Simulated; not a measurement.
Working through a projected density of states of Mn3SbN, space group Pm-3m

Program: an electronic-structure code through its Python package.

`POSCAR_mn3sbn`
```text
Mn3SbN
1.0
   3.91271200    0.00000000    0.00000000
   0.00000000    3.91271200    0.00000000
   0.00000000    0.00000000    3.91271200
Mn Sb N
3 1 1
Direct
   0.00000000    0.50000000    0.00000000
   0.50000000    0.00000000    0.00000000
   0.00000000    0.00000000    0.50000000
   0.50000000    0.50000000    0.50000000
   0.00000000    0.00000000    0.00000000
```

Run as a notebook:

**Cell 1**
```python
import dft as az
from ase.io import read
import numpy as np

KSPACING = 0.32
FUNCTIONAL = 'pbe'
FILLING = 'gaussian'
SMEARING_WIDTH = 0.1
N_EMPTY = 16
```

**Cell 2**
```python
atoms = read('POSCAR_mn3sbn', format='vasp')
mn3sbn = az.Crystal.from_ase(atoms).moments(Mn=4)
```

**Cell 3**
```python
mn3sbn.resolved().sites[-1]
```
Output:
```text
Site(symbol='N', position=(0.0, 0.0, 0.0), moment=None, axis=None, held=None, saved=None)
```

**Cell 4**
```python
calc = mn3sbn.calculation()
calc = calc.kpoints(spacing=KSPACING).functional(FUNCTIONAL)
calc = calc.hubbard('Mn', 'd', u_eff=3.5)
calc = calc.spin(az.SpinTreatment.COLLINEAR)
calc = calc.occupations(FILLING, width=SMEARING_WIDTH)
calc = calc.scf(extra_bands=N_EMPTY)
calc = calc.density_of_states(projected=True, energy_step=0.05)
outcome = calc.run()
r = outcome.report
```
Output:
```text
DeckWarning: basis.ecutwfc = 420 eV, auto-derived from the records' recommended cutoffs: set by Mn (normal level)
RunWarning: an SCF from ferrimagnetic starting moments (4.00, 4.00, -4.00, 0.00, 0.00 Bohr magnetons, atom by atom) was not made, by what the run has read of turns of its moments that order reads [...]
```

**Cell 5**
```python
outcome.unlabelled_reasons
```
Output:
```text
['no_forces', 'lower_state_seen']
```

**Cell 6**
```python
dos = outcome.density_of_states()
energy = np.asarray(dos.energies_ev) - dos.fermi_ev
curves = {}
for site in outcome.projected_density_of_states().sites:
    for shell in site.shells:
        weight = sum(np.sum(curve.g_bin_mean_per_ev, axis=0) for curve in shell.curves)
        name = f'{site.species} {shell.label}'
        curves[name] = curves.get(name, 0) + weight
```

**Cell 7**
```python
print('E-EF   ' + ' '.join(f'{name:>8s}' for name in curves))
for e in np.arange(-6, 6 + 0.1, 0.5):
    print(f'{e:5.1f}  ' + ' '.join(f'{np.interp(e, energy, g):8.3f}' for g in curves.values()))
```
Output:
```text
E-EF      Mn 3S    Mn 4S    Mn 3P    Mn 3D    Sb 5S    Sb 5P    Sb 4D     N 2S     N 2P
 -6.0     0.000    0.047    0.028    1.291    0.023    0.480    0.001    0.008    1.071
 -5.5     0.000    0.007    0.007    2.400    0.001    0.044    0.002    0.001    0.248
 -5.0     0.000    0.128    0.021    1.106    0.028    1.403    0.001    0.006    0.675
 -4.5     0.000    0.097    0.009    4.230    0.031    0.721    0.002    0.008    0.336
 -4.0     0.000    0.039    0.006    4.167    0.025    0.568    0.001    0.005    0.142
 -3.5     0.000    0.064    0.005    2.415    0.016    0.779    0.001    0.004    0.140
 -3.0     0.000    0.011    0.001    1.263    0.005    0.173    0.000    0.000    0.033
 -2.5     0.000    0.108    0.006    2.858    0.022    0.546    0.000    0.028    0.373
 -2.0     0.000    0.041    0.003    0.829    0.057    0.134    0.000    0.007    0.302
 -1.5     0.000    0.110    0.002    0.817    0.249    0.225    0.001    0.005    0.273
 -1.0     0.000    0.115    0.002    1.468    0.044    0.041    0.001    0.001    0.216
 -0.5     0.000    0.209    0.003    2.504    0.007    0.211    0.003    0.001    0.094
  0.0     0.000    0.133    0.003    1.543    0.032    0.526    0.001    0.016    0.219
  0.5     0.000    0.145    0.004    4.083    0.030    0.496    0.002    0.074    0.227
  1.0     0.000    0.107    0.002    1.313    0.021    0.502    0.001    0.079    0.322
  1.5     0.000    0.148    0.002    3.357    0.017    0.310    0.001    0.043    0.192
  2.0     0.000    0.068    0.002    4.458    0.033    0.431    0.002    0.032    0.237
  2.5     0.000    0.081    0.001    1.794    0.105    0.065    0.000    0.003    0.078
  3.0     0.000    0.221    0.001    3.422    0.080    0.141    0.000    0.038    0.127
  3.5     0.000    0.301    0.001    1.494    0.029    0.285    0.001    0.047    0.149
  4.0     0.000    0.391    0.001    1.311    0.026    0.265    0.001    0.098    0.213
  4.5     0.000    0.329    0.001    0.637    0.016    0.132    0.000    0.108    0.117
  5.0     0.001    0.694    0.001    0.454    0.012    0.190    0.001    0.024    0.174
  5.5     0.000    0.314    0.001    0.269    0.010    0.090    0.000    0.023    0.128
  6.0     0.001    0.551    0.001    0.282    0.034    0.097    0.000    0.039    0.162
```

Reading the output:
- Other magnetic orders than the one started from may lie lower.
- The structure comes from a database of computed cells and needn't be a stable or known phase.
- Warnings are shown shortened and without file and line.
- Curves are summed over the cell's atoms. Only shells that the potentials hold have channels, so projections don't add up to the total, least of all where a shell is missing (p of most metals); heights and places of peaks move with the mesh.
- The density of states is complete only as far up as bands were computed.
- Finished in 20 s on 1 thread of AMD EPYC 9R45 96-Core Processor (Zen 5), with other jobs on the host, peak memory 0.9 GiB.

(Lines on the test bed's own set-up are left out of the output.)
